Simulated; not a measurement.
**¹⁷O NMR of the central transition in CeSiO4**

Cell: a COD entry whose atoms were relaxed with PBE, the cell held.

Space group I4_1/amd:1 (No. 141); a = 6.9564, c = 6.1953 Å.

```
site  Wyckoff  site symmetry       x       y       z
  Ce       4a           -4m2  0.0000  0.5000  0.2500
  Si       4b           -4m2  0.5000  0.0000  0.2500
   O      16h            .m.  0.5000  0.3194  0.8312
```

One atom of each set is listed; the run and its k-mesh use a cell of 12 atoms with edges of 5.81, 5.81, 5.81 Å.

Computed with an electronic-structure code: DFT, PBE, plane waves and PAW, scalar-relativistic, 420 eV cutoff, Γ-centred 5×5×5 k-points, Fermi–Dirac smearing 0.02 eV.

¹⁷O has I = 5/2 and Q = -25.58 mb (Pyykkö 2018); at 28.2 T its Larmor frequency is ν₀ = 162.8 MHz. Only the quadrupole interaction is simulated: positions count from each site's isotropic chemical shift, and J coupling is left out, as are shift anisotropy and dipolar coupling, which fast spinning averages.

Simulated pattern of one O site (fast magic-angle spinning, Gaussian broadening 0.03 kHz):

| offset (kHz) | height |
| --- | --- |
| -0.6776 | 0 |
| -0.6474 | 5 |
| -0.6172 | 9 |
| -0.5870 | 9 |
| -0.5569 | 10 |
| -0.5267 | 18 |
| -0.4965 | 29 |
| -0.4663 | 32 |
| -0.4362 | 36 |
| -0.4060 | 41 |
| -0.3758 | 62 |
| -0.3456 | 100 |
| -0.3155 | 81 |
| -0.2853 | 74 |
| -0.2551 | 76 |
| -0.2249 | 91 |
| -0.1948 | 87 |
| -0.1646 | 66 |
| -0.1344 | 56 |
| -0.1042 | 50 |
| -0.0740 | 46 |
| -0.0439 | 40 |
| -0.0137 | 16 |
| 0.0165 | 0 |

Problem. Which |C_Q| and η does the pattern imply?

Solution. The pattern spans 0.630 kHz before broadening and its centre of gravity is at -0.272 kHz, which fixes P_Q; the places of the horns and steps fix η. That gives P_Q = 2.71 MHz, |C_Q| = 2.59 MHz and η = 0.54. The sign of C_Q can't be read from the pattern.

At O V_zz points along its shortest bond, to Si (within 3°).

At this cell the PBE pressure is 7 GPa, so with PBE the cell would grow if it were relaxed. Without spin–orbit coupling the gradients at and beside Ce can be off by some per cent, at some sites by more.

Timing: the run behind this (12 atoms in its input) needed 38 s on one thread of Arm Neoverse V2. Command: `dft run input.yaml --threads 1 --pin off --max-ram 2560MiB --backend cpu --events-out ev --progress --plain --runs-dir out`. The host was shared, so the time is rough. The program was a development build.
